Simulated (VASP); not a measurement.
# Li2S (Fm-3m) in VASP: further runs

Aim: see how the results for Li2S move with the level of theory and the settings. Levels: SCAN, rev-vdW-DF2, PBE. Tasks: optical spectrum, band structure, RPA correlation energy, G0W0 quasiparticle levels, evGW0 quasiparticle levels.

Everything below comes from runs of VASP 6.6.1. Logs are shortened: lines on timing, memory, paths and dates and some standing lists are left out, and cuts for length are marked.

## 1. The structure

It takes space group Fm-3m (No. 225, cubic). The conventional cell has a = 5.689 Å, b = 5.689 Å, c = 5.689 Å, α = 90.00°, β = 90.00°, γ = 90.00°. S (site symmetry m-3m) is surrounded by 8 Li at 2.46 Å. Li (site symmetry -43m) is surrounded by 4 S at 2.46 Å.

## 2. Optical spectrum, SCAN

File INCAR:

```
PREC     = Accurate       # precision mode
ENCUT    = 520            # plane-wave cutoff, eV
EDIFF    = 1E-7           # SCF threshold, eV
ISMEAR   = 0              # smearing method
SIGMA    = 0.01           # smearing width, eV
LREAL    = Auto         
LASPH    = True           # aspherical terms in the spheres
NELM     = 100            # most SCF steps
ALGO     = Normal         # electronic algorithm
ISIF     = 2              # what is computed and relaxed
LWAVE    = False          # write WAVECAR
LCHARG   = False          # write CHGCAR
METAGGA  = SCAN           # meta-GGA
LMIXTAU  = True         
LOPTICS  = True           # frequency-dependent dielectric function
NBANDS   = 38             # bands
NEDOS    = 2000           # points of the DOS
CSHIFT   = 0.1
```

File KPOINTS:

```
Automatic mesh
0
Gamma
  10 10 10
```

File POSCAR:

```
Li2S
1.0
    0.0000000000      2.8445000000      2.8445000000
    2.8445000000      0.0000000000      2.8445000000
    2.8445000000      2.8445000000      0.0000000000
S Li
1 2
Cartesian
    0.0000000000      0.0000000000      0.0000000000
    4.2667500000      4.2667500000      4.2667500000
    1.4222500000      1.4222500000      1.4222500000
```

Potentials or basis: VASP PAW PBE potentials, release 64 (S, Li_sv).

On the command line:

```
cat potpaw_PBE.64/S/POTCAR potpaw_PBE.64/Li_sv/POTCAR > POTCAR
mpirun -np 1 vasp_std > vasp.out
```

OUTCAR:

```text
PREC = Accurate
   ENCUT = 520
   EDIFF = 1E-7
   ISMEAR = 0
   LREAL = Auto
   LASPH = True
   NELM = 100
   ISIF = 2
   METAGGA = SCAN

 ion  position               nearest neighbor table
   1  0.000  0.000  0.000-   2 2.46   2 2.46   2 2.46   2 2.46   3 2.46   3 2.46   3 2.46   3 2.46

   2  0.750  0.750  0.750-   1 2.46   1 2.46   1 2.46   1 2.46
   3  0.250  0.250  0.250-   1 2.46   1 2.46   1 2.46   1 2.46

  LATTYP: Found a face centered cubic cell.
 ALAT       =     5.6890000000

  Lattice vectors:

 A1 = (   0.0000000000,   2.8445000000,   2.8445000000)
 A2 = (   2.8445000000,   0.0000000000,   2.8445000000)
 A3 = (   2.8445000000,   2.8445000000,   0.0000000000)

Analysis of symmetry for initial positions (statically):
=====================================================================
 Subroutine PRICEL returns:
 Original cell was already a primitive cell.

 Routine SETGRP: Setting up the symmetry group for a
 face centered cubic supercell.

 Subroutine GETGRP returns: Found 48 space group operations
 (whereof 48 operations were pure point group operations)
 out of a pool of 48 trial point group operations.

The static configuration has the point symmetry O_h .

Analysis of symmetry for dynamics (positions and initial velocities):
=====================================================================
 Subroutine PRICEL returns:
 Original cell was already a primitive cell.

 Routine SETGRP: Setting up the symmetry group for a
 face centered cubic supercell.

 Subroutine GETGRP returns: Found 48 space group operations
 (whereof 48 operations were pure point group operations)
 out of a pool of 48 trial point group operations.

The dynamic configuration has the point symmetry O_h .

 Subroutine INISYM returns: Found 48 space group operations
 (whereof 48 operations are pure point group operations),
 and found     1 'primitive' translations

----------------------------------------------------------------------------------------

                                     Primitive cell

  volume of cell :      46.0307

  direct lattice vectors                    reciprocal lattice vectors
     0.000000000  2.844500000  2.844500000    -0.175777817  0.175777817  0.175777817
     2.844500000  0.000000000  2.844500000     0.175777817 -0.175777817  0.175777817
     2.844500000  2.844500000  0.000000000     0.175777817  0.175777817 -0.175777817

  length of vectors
     4.022730478  4.022730478  4.022730478     0.304456110  0.304456110  0.304456110

  position of ions in fractional coordinates (direct lattice)
     0.000000000  0.000000000  0.000000000
     0.750000000  0.750000000  0.750000000
     0.250000000  0.250000000  0.250000000

  ion indices of the primitive-cell ions
   primitive index   ion index
                 1           1
                 2           2
                 3           3

----------------------------------------------------------------------------------------

 KPOINTS: Automatic mesh

Automatic generation of k-mesh.
 Grid dimensions read from file:
 generate k-points for:   10   10   10

 Generating k-lattice:

  Cartesian coordinates                     Fractional coordinates (reciprocal lattice)
    -0.017577782  0.017577782  0.017577782     0.100000000  0.000000000  0.000000000
     0.017577782 -0.017577782  0.017577782     0.000000000  0.100000000  0.000000000
     0.017577782  0.017577782 -0.017577782     0.000000000  0.000000000  0.100000000

  Length of vectors
     0.030445611  0.030445611  0.030445611

  Shift w.r.t. Gamma in fractional coordinates (k-lattice)
     0.000000000  0.000000000  0.000000000

 Subroutine IBZKPT returns following result:
 ===========================================

 Found     47 irreducible k-points:

 Following reciprocal coordinates:
            Coordinates               Weight
  0.000000  0.000000  0.000000      1.000000
  0.100000  0.000000  0.000000      8.000000
  0.200000  0.000000  0.000000      8.000000
  0.300000  0.000000  0.000000      8.000000
[... 39 lines left out ...]
   EDIFF  = 0.1E-06   stopping-criterion for ELM
   LREAL  =      T    real-space projection
   EDIFFG = 0.1E-05   stopping-criterion for IOM
   NSW    =      0    number of steps for IOM
   IBRION =     -1    ionic relax: 0-MD 1-quasi-New 2-CG
   NFREE  =      0    steps in history (QN), initial steepest desc. (CG)
   ISIF   =      2    stress and relaxation
   ISYM   =      2    0-nonsym 1-usesym 2-fastsym
   POTIM  = 0.5000    time-step for ionic-motion
   TEBEG  =    0.0;   TEEND  =   0.0 temperature during run
   PSTRESS=    0.0 pullay stress
   NELECT =      12.0000    total number of electrons
   NUPDOWN=      -1.0000    fix difference up-down
   EMIN   =  10.00;   EMAX   =-10.00  energy-range for DOS
   EFERMI =   0.00;   METHOD = LEGACY
   ISMEAR =     0;   SIGMA  =   0.01  broadening in eV -4-tet -1-fermi 0-gaus
   EFERMI_NEDOS =   21; number of points for ismear=-14 and -15
   IALGO  =     38    algorithm
   IMIX   =      4    mixing-type and parameters
     AMIX     =   0.40;   BMIX     =  1.00
     AMIX_MAG =   1.60;   BMIX_MAG =  1.00
  volume/ion in A,a.u.               =      15.34       103.54
  Fermi-wavevector in a.u.,A,eV,Ry     =   1.045810  1.976294 14.880934  1.093718
  Thomas-Fermi vector in A             =   2.180621
   LORBIT       =      0    0 simple, 1 ext, 2 COOP (PROOUT), +10 PAW based schemes
   METAGGA = SCAN    functional components
   LHFCALC =     F    Hartree Fock is set to
   AEXX    =    0.0000 exact exchange contribution
   IVDW    =     0    specifies the selected vdW correction
   LEPSILON=     F    determine dielectric tensor
   LRPA    =     F    only Hartree local field effects (RPA)
 non-spin polarized calculation
 Gauss-broadening in eV      SIGMA  =   0.01
  energy-cutoff  :      520.00
  volume of cell :       46.03
 maximum number of plane-waves:      1266
 NGX is ok and might be reduce to    30
   NGX = 15   NGY = 15   NGZ = 15

 number of electron      11.9999991 magnetization

 Free energy of the ion-electron system (eV)
  ---------------------------------------------------
  ext. energy  EPLUGINS =         0.00000000
  ---------------------------------------------------
  free energy    TOTEN  =       -19.03873937 eV

  energy without entropy =      -19.03873937  energy(sigma->0) =      -19.03873937

 E-fermi :   1.2677     XC(G=0):  -8.9335

 val. band max:        1.2011439706   @ k =   0.0000   0.0000   0.0000
 cond. band min:       5.0668572364   @ k =   0.5000   0.5000   0.0000
 fundamental gap:      3.8657132658
 Fermi energy:         1.2676828517

 k-point     1 :       0.0000    0.0000    0.0000
  band No.  band energies     occupation
      1     -44.3722      2.00000
      2     -44.3303      2.00000
      3     -10.3084      2.00000
      4       1.2011      2.00000
      5       1.2011      2.00000
      6       1.2011      2.00000
[... 481 lines left out ...]
      5      -0.0049      2.00000
      6       0.0452      2.00000
[... 10 lines left out ...]
     17      19.4104      0.00000
     18      20.7660      0.00000

 [... further k-points ...]

 [bands above 18 left out]

------------------------ aborting loop because EDIFF is reached ----------------------------------------

  FORCE on cell =-STRESS in cart. coord.  units (eV):
  Direction    XX          YY          ZZ          XY          YZ          ZX
  --------------------------------------------------------------------------------------
  -------------------------------------------------------------------------------------
  Total       -0.1154067     -0.1154067     -0.1154067      0.0000000      0.0000000      0.0000000
  in kB       -4.0169272     -4.0169272     -4.0169272      0.0000000      0.0000000      0.0000000
  external PRESSURE =      -4.0169272 kB  Pullay stress =       0.0000000 kB

 VOLUME and BASIS-vectors are now :
 -----------------------------------------------------------------------------
  energy-cutoff  :      520.00
  volume of cell :       46.03
      direct lattice vectors                 reciprocal lattice vectors
     0.000000000  2.844500000  2.844500000    -0.175777817  0.175777817  0.175777817
     2.844500000  0.000000000  2.844500000     0.175777817 -0.175777817  0.175777817
     2.844500000  2.844500000  0.000000000     0.175777817  0.175777817 -0.175777817

 POSITION                                       TOTAL-FORCE (eV/Angst)
 -----------------------------------------------------------------------------------
      0.00000      0.00000      0.00000        -0.000000      0.000000     -0.000000
      4.26675      4.26675      4.26675         0.000000     -0.000000      0.000000
      1.42225      1.42225      1.42225         0.000000     -0.000000      0.000000
 -----------------------------------------------------------------------------------
    total drift:                                0.000000     -0.000000      0.000000

  FREE ENERGIE OF THE ION-ELECTRON SYSTEM (eV)
  ---------------------------------------------------
  free  energy   TOTEN  =       -19.0387393680 eV

  energy  without entropy=      -19.0387393680  energy(sigma->0) =      -19.03873937

 electrical conductivity sigma (Mega S m-1) (frequency dependency in vasprun.xml)
  --------------------------------------------------------------------------------------
       0.000      -0.000       0.000
       0.000       0.000       0.000
       0.000      -0.000       0.000

  frequency dependent IMAGINARY DIELECTRIC FUNCTION (independent particle, no local field effects) density-density
     E(ev)      X         Y         Z        XY        YZ        ZX
  --------------------------------------------------------------------------------------------------------------
     0.00000     0.00000     0.00000     0.00000     0.00000     0.00000     0.00000
     1.08096     0.01096     0.01096     0.01096     0.00000     0.00000    -0.00000
     2.16192     0.02550     0.02550     0.02550     0.00000     0.00000    -0.00000
     3.24288     0.05138     0.05138     0.05138     0.00000     0.00000    -0.00000
     4.32384     0.12240     0.12240     0.12240     0.00000     0.00000    -0.00000
     5.40480     1.67127     1.67127     1.67127     0.00000     0.00000    -0.00000
[... 92 lines left out ...]
   105.93400     0.00007     0.00007     0.00007    -0.00000     0.00000    -0.00000
   107.01496     0.00007     0.00007     0.00007    -0.00000     0.00000    -0.00000

  frequency dependent      REAL DIELECTRIC FUNCTION (independent particle, no local field effects) density-density
     E(ev)        X           Y           Z          XY          YZ          ZX
  --------------------------------------------------------------------------------------------------------------
     0.00000     3.88377     3.88377     3.88377     0.00000     0.00000    -0.00000
     1.08096     3.94159     3.94159     3.94159     0.00000     0.00000    -0.00000
     2.16192     4.13301     4.13301     4.13301     0.00000     0.00000    -0.00000
     3.24288     4.53108     4.53108     4.53108     0.00000     0.00000    -0.00000
     4.32384     5.38567     5.38567     5.38567     0.00000     0.00000    -0.00000
     5.40480     7.98706     7.98706     7.98706     0.00000     0.00000    -0.00000
[... 92 lines left out ...]
   105.93400     0.97124     0.97124     0.97124    -0.00000    -0.00000     0.00000
   107.01496     0.97197     0.97197     0.97197    -0.00000    -0.00000     0.00000

  frequency dependent IMAGINARY DIELECTRIC FUNCTION (independent particle, no local field effects) current-current
     E(ev)      X         Y         Z        XY        YZ        ZX
  --------------------------------------------------------------------------------------------------------------
     0.00000    10.67264    10.67264    10.67264    -0.00000     0.00000    -0.00000
     1.08096     0.55524     0.55524     0.55524    -0.00000     0.00000    -0.00000
     2.16192     0.31535     0.31535     0.31535    -0.00000     0.00000    -0.00000
     3.24288     0.26917     0.26917     0.26917    -0.00000     0.00000    -0.00000
     4.32384     0.32528     0.32528     0.32528     0.00000     0.00000    -0.00000
     5.40480     1.92994     1.92994     1.92994     0.00000     0.00000    -0.00000
[... 92 lines left out ...]
   105.93400     0.00002     0.00002     0.00002    -0.00000     0.00000    -0.00000
   107.01496     0.00001     0.00001     0.00001    -0.00000     0.00000    -0.00000

  frequency dependent      REAL DIELECTRIC FUNCTION (independent particle, no local field effects) current-current
     E(ev)        X           Y           Z          XY          YZ          ZX
  --------------------------------------------------------------------------------------------------------------
     0.00000     3.88210     3.88210     3.88210    -0.00000     0.00000    -0.00000
     1.08096     3.93968     3.93968     3.93968    -0.00000     0.00000    -0.00000
     2.16192     4.13078     4.13078     4.13078    -0.00000     0.00000    -0.00000
     3.24288     4.52807     4.52807     4.52807    -0.00000     0.00000    -0.00000
     4.32384     5.38023     5.38023     5.38023    -0.00000     0.00000    -0.00000
     5.40480     7.92455     7.92455     7.92455     0.00000     0.00000    -0.00000
[... 92 lines left out ...]
   105.93400     0.97124     0.97124     0.97124     0.00000    -0.00000     0.00000
   107.01496     0.97197     0.97197     0.97197     0.00000    -0.00000     0.00000
```

It took 9.9 min on 1 thread of Intel Xeon Platinum 8259CL at 2.50GHz (Skylake/Cascade Lake), shared host; peak memory 0.21 GiB.

What came out:

```
Free energy            : -19.0387 eV
Band gap on the k mesh : 3.87 eV, indirect (least direct gap 5.07 eV)
```

Dielectric function (mean over the directions given):
| energy (eV) | real part | imaginary part |
| --- | --- | --- |
| 0.27 | 3.89 | 0.00 |
| 1.30 | 3.97 | 0.01 |
| 2.32 | 4.18 | 0.03 |
| 3.35 | 4.59 | 0.06 |
| 4.38 | 5.45 | 0.13 |
| 5.46 | 8.05 | 1.92 |
| 6.49 | 6.71 | 6.38 |
| 7.51 | 3.69 | 9.15 |
| 8.54 | -1.28 | 3.87 |
| 9.57 | -2.44 | 5.84 |
| 10.65 | -1.26 | 2.90 |
| 11.67 | -1.03 | 1.75 |
| 12.70 | -1.10 | 0.77 |
| 13.73 | -0.84 | 0.86 |
| 14.76 | -0.17 | 0.44 |
| 15.84 | -0.09 | 0.61 |
| 16.86 | 0.06 | 0.75 |
| 17.89 | -0.01 | 0.42 |
| 18.92 | 0.16 | 0.32 |
| 20.00 | 0.20 | 0.22 |

Caveat: the cutoff is under 1.25 times the usual one of these potentials, so pressure, stress and relaxed cells hold a basis-set (Pulay) error; independent-particle spectra lack excitons; the PAW data sets were made with another functional, which shifts forces and pressure a little.

## 3. Band structure, rev-vdW-DF2

File run.py:

```python
from ase.calculators.vasp import Vasp
from ase.dft.bandgap import bandgap
from ase.io import read

atoms = read('Li2S.xyz')
calc = Vasp(
    directory='calc',
    xc='rev-vdw-df2',
    pp='PBE',
    setups='recommended',
    prec='Accurate',
    encut=520,
    ediff=1e-06,
    ismear=0,
    sigma=0.1,
    lreal=False,
    lasph=True,
    nelm=100,
    algo='Normal',
    isif=2,
    lwave=False,
    lcharg=True,
    maxmix=5,
    kpts=[8, 8, 8],
    gamma=False,
    nbands=30,
)
atoms.calc = calc

print('energy (eV):', atoms.get_potential_energy())
print('free energy (eV):', atoms.get_potential_energy(force_consistent=True))
efermi = calc.get_fermi_level()
print('Fermi level (eV):', efermi)
path = atoms.cell.bandpath(npoints=40, eps=1e-4)
print('path:', path.path)
calc.set(kpts=path.kpts, reciprocal=True, icharg=11, isym=0, lcharg=False)
calc.calculate(atoms)
print('gap on the path (eV):', bandgap(calc, efermi=efermi)[0])
print('direct gap on the path (eV):', bandgap(calc, efermi=efermi, direct=True)[0])
```

File Li2S.xyz:

```xyz
3
Lattice="0.0000000000 2.8445000000 2.8445000000 2.8445000000 0.0000000000 2.8445000000 2.8445000000 2.8445000000 0.0000000000" Properties=species:S:1:pos:R:3 pbc="T T T"
S      0.0000000000      0.0000000000      0.0000000000
Li     4.2667500000      4.2667500000      4.2667500000
Li     1.4222500000      1.4222500000      1.4222500000
```

Potentials or basis: VASP PAW PBE potentials, release 64 (S, Li_sv).

On the command line:

```
python run.py
```

It took 2.7 min on 1 thread of Intel Xeon Platinum 8259CL at 2.50GHz (Skylake/Cascade Lake), shared host; peak memory 0.35 GiB.

It converged, with:

- Band gap along the path: 3.35 eV, indirect (least direct gap 4.28 eV)

Levels at the corners of the path, in eV from the Fermi level:
| point | band 2 | band 3 | band 4 | band 5 | band 6 | band 7 | band 8 | band 9 | band 10 | band 11 |
| --- | --- | --- | --- | --- | --- | --- | --- | --- | --- | --- |
| Γ | -44.59 | -11.54 | -0.52 | -0.52 | -0.52 | 3.75 | 5.70 | 5.70 | 5.70 | 10.67 |
| X | -44.61 | -10.97 | -2.69 | -1.95 | -1.95 | 2.83 | 6.60 | 10.57 | 10.57 | 11.62 |
| W | -44.62 | -10.96 | -2.35 | -2.35 | -2.29 | 4.93 | 6.75 | 8.40 | 8.40 | 11.40 |
| K | -44.61 | -10.98 | -2.60 | -2.49 | -1.68 | 4.04 | 7.55 | 8.94 | 9.04 | 9.96 |
| Γ | -44.59 | -11.54 | -0.52 | -0.52 | -0.52 | 3.75 | 5.70 | 5.70 | 5.70 | 10.67 |
| L | -44.62 | -11.10 | -3.41 | -1.03 | -1.03 | 5.61 | 6.04 | 6.04 | 7.89 | 12.28 |
| U | -44.61 | -10.98 | -2.60 | -2.49 | -1.68 | 4.04 | 7.55 | 8.94 | 9.04 | 9.96 |
| W | -44.62 | -10.96 | -2.35 | -2.35 | -2.29 | 4.93 | 6.75 | 8.40 | 8.40 | 11.40 |
| L | -44.62 | -11.10 | -3.41 | -1.03 | -1.03 | 5.61 | 6.04 | 6.04 | 7.89 | 12.28 |
| K | -44.61 | -10.98 | -2.60 | -2.49 | -1.68 | 4.04 | 7.55 | 8.94 | 9.04 | 9.96 |
| U | -44.61 | -10.98 | -2.60 | -2.49 | -1.68 | 4.04 | 7.55 | 8.94 | 9.04 | 9.96 |
| X | -44.61 | -10.97 | -2.69 | -1.95 | -1.95 | 2.83 | 6.60 | 10.57 | 10.57 | 11.62 |

Caveat: the cutoff is under 1.25 times the usual one of these potentials, so pressure, stress and relaxed cells hold a basis-set (Pulay) error; the log is that of the step along the path at fixed density, whose energy, stress, charges and moments have no meaning; the PAW data sets were made with another functional, which shifts forces and pressure a little.

(Part 1 of 3 ends here.)
